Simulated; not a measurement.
**Hf$_{2}$Cu (I4/mmm) under several functionals**

Plane-wave DFT with scalar-relativistic PAW potentials. The same structure was relaxed (cell and atoms, symmetry kept) in separate runs at each level. No spin polarisation.

Problem. How do the levels LDA, PBE, PBE+D3(BJ), PBEsol, r2SCAN compare?

Solution.
| level | cutoff (eV) | k mesh | V (Å³/atom) | a (Å) | c (Å) | B0 (GPa) |
| --- | --- | --- | --- | --- | --- | --- |
| LDA | 420 | 18×18×18 | 17.459 | 3.106 | 10.858 | – |
| PBEsol | 420 | 18×18×18 | 18.073 | 3.139 | 11.007 | 131 |
| PBE+D3(BJ) | 420 | 18×18×18 | 18.215 | 3.145 | 11.049 | – |
| r2SCAN | 500 | 18×18×18 | 18.525 | 3.158 | 11.143 | – |
| PBE | 420 | 18×18×18 | 18.871 | 3.181 | 11.187 | – |

The usual order of volumes, LDA < PBEsol < PBE, holds here (17.459, 18.073, 18.871 Å³/atom). As a rule LDA overbinds; PBEsol, built on the gradient expansion of slowly varying densities, lies between LDA and PBE; PBE's stronger gradient term for exchange weakens bonds. Adding D3 to PBE changes the volume by -3.5 %; the term is attractive, so it pulls cells in. In metals the pairwise form ignores screening by the conduction electrons, so it can pull in too far. r2SCAN lies 1.8 % under PBE in volume.

Spin–orbit coupling is left out, which can shift energies with elements as heavy as these.

Run times: 9 of the runs behind this (inputs of 3 atoms) needed 4.1 to 7.8 min of wall time each (median 4.7 min), on 1 to 2 threads of Arm Neoverse V1 or Intel Xeon Platinum 8488C (Sapphire Rapids). The hosts were shared with other jobs. The program was a development build.
